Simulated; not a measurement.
# GdP (Fm-3m): settings compared, part 2 of 2

Earlier steps stand in the parts before.

**5. Relaxation of cell and atoms, PBEsol+D4, collinear spin, ferromagnetic start**

Contents of input.yaml:

```yaml
crystal:
  lattice:
    - [0.0, 2.8699375197, 2.8699375197]
    - [2.8699375197, 0.0, 2.8699375197]
    - [2.8699375197, 2.8699375197, 0.0]
  atoms:
    - { symbol: Gd, position: [0.0, 0.0, 0.0], spin: 7.0 }
    - { symbol: P, position: [0.5, 0.5, 0.5] }
hamiltonian:
  xc: pbesol
  pseudopotentials: { kind: paw }
  dispersion: d4
magnetization:
  spin_polarized: true
kpoints:
  mp_grid: { grid: [8, 8, 8] }
scf:
  occupations: { method: fermi_dirac, width: 0.05 }
output:
  forces: true
  stress: true
  eigenvalues: true
relax:
  f_tol: 0.01
  max_steps: 40
  cell: { stress_tol: 0.05 }
```

Potentials or basis: built-in PAW.

On the command line:

```bash
dft run input.yaml --threads 2 --pin off --max-ram 5632MiB --backend cpu --events-out ev --progress --plain --runs-dir out
```

What it wrote:

```text
Warning: RAYON_NUM_THREADS=2 ignored (pool sized by the plan → 2); use --threads N
Engine: dft, aarch64-unknown-linux-gnu
Pseudopotentials: kind: paw
Pseudopotential: Gd, paw, valence charge 18, recommended cutoff 420 eV (normal), Gd.paw
Pseudopotential: P, paw, valence charge 5, recommended cutoff 420 eV (normal), P.paw
Functional definition: PBEsol
  exchange = pbesol_x
  correlation = pbesol_c
Crystal: 2 atoms, lattice volume = 47.277 Å³
Basis set: ecut = 420 eV, 941 PW (Γ), exchange–correlation on 60×60×60 points (8 copies of the dense FFT grid, shifted against one another)
Bands: 19, of which v1, the nominal top of the filled ones, is band 12 counted from 1 (11 counted from 0)
Symmetry: 48 space group operations
Space group: Fm-3m (ITA 225), of the structure as read, at distance tolerance 3.6e-5 Å
Magnetic group: BNS 225.116 (UNI 1618), of the structure as read, at distance tolerance 3.6e-5 Å
k-points: 29 of 512
Non-local potential: Gd, projectors of the file, l = 0: 3, l = 1: 2, l = 2: 2, l = 3: 3
Non-local potential: P, projectors of the file, l = 0: 2, l = 1: 2, l = 2: 2
PAW form: soft (Blöchl's): semilocal exchange-correlation on the pseudo side does not see the compensation charge
PAW frozen core: Gd, regenerated for the run's functional, and the local potential with it (the file was generated under x = pbe(κ = 0.804, μ = 0.2195149727645171), c = pbe(β = 0.06672455060314922))
PAW frozen core: P, regenerated for the run's functional, and the local potential with it (the file was generated under x = pbe(κ = 0.804, μ = 0.2195149727645171), c = pbe(β = 0.06672455060314922))
PAW one-centre angular grid: Gd, 590 points (default); XC on 64 Gauss nodes
[... 112 lines left out ...]
  E_ewald      = -2301.876786
  E_disp       = -0.463075  (pairwise vdW)
  E_core_change = 0.707267  (= ΣΔE_core)
  E_smearing   = -0.001611  (= −TS)
  E_closure    = -0.000000  (closes the sum)
  Σ components = -9971.757149   (vs F -9971.757149, Δ=0.00e0)
--- Forces (eV/Å), atoms counted from 1 ---
  atom   1  Gd    -0.00000000     0.00000000     0.00000000
  atom   2  P      0.00000000    -0.00000000     0.00000000
  max |Σ_I F_I| component: 1.50e-29 eV/Å
--- Stress (GPa, compression-positive) ---
       -0.007937      -0.000000      -0.000000
       -0.000000      -0.007937      -0.000000
       -0.000000       0.000000      -0.007937
  P = ⅓ Tr σ = -0.0079 GPa (-0.079 kbar)
--- Band table (eV; the first three rows and the last of 58) ---
  k-point 0 ↑: bands = ["-32.5195", "-9.8457", "-9.8457", "-9.8457", "1.2881", "7.7759", "7.7759", "7.7759", "7.8593", "7.9577", "7.9577", "7.9577", "12.5574", "12.5574", "12.5574", "12.9695", "12.9695", "12.9695", "13.8317"]
  k-point 1 ↑: bands = ["-32.5167", "-9.9049", "-9.8511", "-9.8511", "1.5130", "7.7614", "7.7903", "7.7903", "7.8651", "7.9460", "7.9460", "7.9581", "11.1719", "11.5345", "11.5345", "13.3416", "13.3416", "13.5816", "15.0847"]
  k-point 2 ↑: bands = ["-32.5098", "-10.0435", "-9.8641", "-9.8641", "2.1074", "7.7148", "7.8331", "7.8331", "7.8800", "7.9210", "7.9210", "7.9592", "9.5023", "10.4625", "10.4625", "14.0474", "14.1487", "14.1487", "17.0717"]
  k-point 28 ↓: bands = ["-29.4555", "-7.9080", "-7.9080", "-7.8107", "2.7176", "9.4387", "9.8902", "9.8902", "12.8648", "12.8648", "13.0513", "13.0513", "13.0909", "13.1168", "13.2126", "15.4274", "15.4274", "16.6798", "18.1582"]
--- Relaxed structure (5 steps of the walk, 4 accepted, 1 SCFs on fresh bases) ---
  F+E_penalty+E_count = -9971.75714878 eV   max|allowed force component| = 9.335e-30 eV/Å   (the final SCF, on the basis selected at the relaxed cell)
  cell:  # Å, volume = 44.3377 Å³
    - [-5.19648332143274e-33, 2.8091896376550967, 2.8091896376550967]
    - [2.8091896376550967, -4.024547754347999e-33, 2.8091896376550967]
    - [2.8091896376550967, 2.8091896376550967, -4.127251346645429e-33]
  atoms:
    - { symbol: Gd, position: [-1.132457367159633e-48, 1.052986674727378e-48, 1.6490168679692902e-48] }
    - { symbol: P, position: [0.49999999999999994, 0.49999999999999994, 0.49999999999999994] }
```

Run time: 13 s. Hardware: 2 threads of Arm Neoverse V1, shared host; peak memory 0.35 GiB.

Results:

```yaml
Free_energy: -9971.7571 eV
Relaxed_volume: 22.17 Å³/atom
Relaxed_cell: a = 3.973 Å, b = 3.973 Å, c = 3.973 Å, α = 60.00°, β = 60.00°, γ = 60.00°
Space_group_after_relaxing_to_0.05_Å: Fm-3m (No. 225)
Energy_gained_by_relaxing: 24.3 meV/atom
Ionic_steps: 5
Pressure_after_relaxing: 0.0 GPa
Band_gap_on_the_k_mesh: none (metal or under the smearing width)
Net_moment: 6.97 μB per cell
Absolute_moment: 7.13 μB per cell
Site_moments: Gd +6.92; P -0.08 μB
```

Step by step:
```
step  energy change (eV)  largest force (eV/Å)  volume (Å³)
   1              0.0000                0.0000        47.28
   2             -0.0486                0.0000        44.61
   3             -0.0491                0.0000        44.31
   4             -0.0491                0.0000        44.34
   5             -0.0487                0.0000        44.34
```

Final structure:
```xyz
2
Lattice="0.0000 2.8092 2.8092 2.8092 0.0000 2.8092 2.8092 2.8092 0.0000" Properties=species:S:1:pos:R:3 pbc="T T T"
Gd    0.0000    0.0000    0.0000
P     2.8092    2.8092    2.8092
```

Levels at points of the mesh, in eV from the Fermi level:
Spin up:
| k point | band 13 | band 14 | band 15 | band 16 | band 17 | band 18 |
| --- | --- | --- | --- | --- | --- | --- |
| (0.00, 0.00, 0.00) | 0.93 | 0.93 | 0.93 | 1.34 | 1.34 | 1.34 |
| (0.00, 0.00, -0.50) | -3.64 | -2.12 | -2.12 | 4.40 | 4.40 | 4.41 |
| (0.00, -0.50, -0.50) | -2.18 | -0.75 | -0.13 | -0.13 | 3.48 | 4.84 |
Spin down:
| k point | band 4 | band 5 | band 6 | band 7 | band 8 | band 9 | band 10 | band 11 | band 12 | band 13 |
| --- | --- | --- | --- | --- | --- | --- | --- | --- | --- | --- |
| (0.00, 0.00, 0.00) | -19.25 | -10.27 | -0.15 | -0.15 | -0.15 | 1.26 | 1.54 | 1.54 | 1.54 | 1.93 |
| (0.00, 0.00, -0.50) | -19.29 | -8.28 | -4.11 | -1.93 | -1.93 | 1.21 | 1.32 | 1.32 | 1.45 | 1.45 |
| (0.00, -0.50, -0.50) | -19.41 | -9.33 | -1.86 | -0.55 | -0.55 | -0.30 | 1.39 | 1.41 | 1.44 | 1.44 |

Caveat: the plane-wave basis is chosen anew once the cell has moved, so the energies of steps on either side of that aren't comparable; spin-orbit coupling is left out, which moves the levels of the heavy elements; a cell with one magnetic atom can't hold antiferromagnetic order, which such compounds often take; without U or exact exchange the f levels are misplaced, which can shift volumes; pairwise dispersion overbinds metals, which lowers pressure and volume; the PAW data sets come from PBE, with cores solved anew for the run's functional, which leaves a small shift of forces and pressure.

**6. The runs side by side**

```csv
level,gap on the mesh (eV),pressure (GPa),moment (μB),relaxed volume (Å³/atom)
PBEsol,none,0.0,6.97,22.58
PBEsol+D3(BJ),none,0.0,6.97,21.69
PBEsol+D3(BJ)-ATM,none,0.0,6.97,21.81
PBEsol+D4,none,0.0,6.97,22.17
```

Alike in all rows: task relaxation of cell and atoms; potentials or basis built-in PAW; spin collinear, ferromagnetic start; cell relaxed; k mesh 8 × 8 × 8; cutoff (eV) 420; smearing fermi-dirac 0.05 eV.

Caveats: the plane-wave basis is chosen anew once the cell has moved, so the energies of steps on either side of that aren't comparable; spin-orbit coupling is left out, which moves the levels of the heavy elements; a cell with one magnetic atom can't hold antiferromagnetic order, which such compounds often take; without U or exact exchange the f levels are misplaced, which can shift volumes; the PAW data sets come from PBE, with cores solved anew for the run's functional, which leaves a small shift of forces and pressure; pairwise dispersion overbinds metals, which lowers pressure and volume (some runs).

Absolute energies hang on the potentials; compare differences alone.
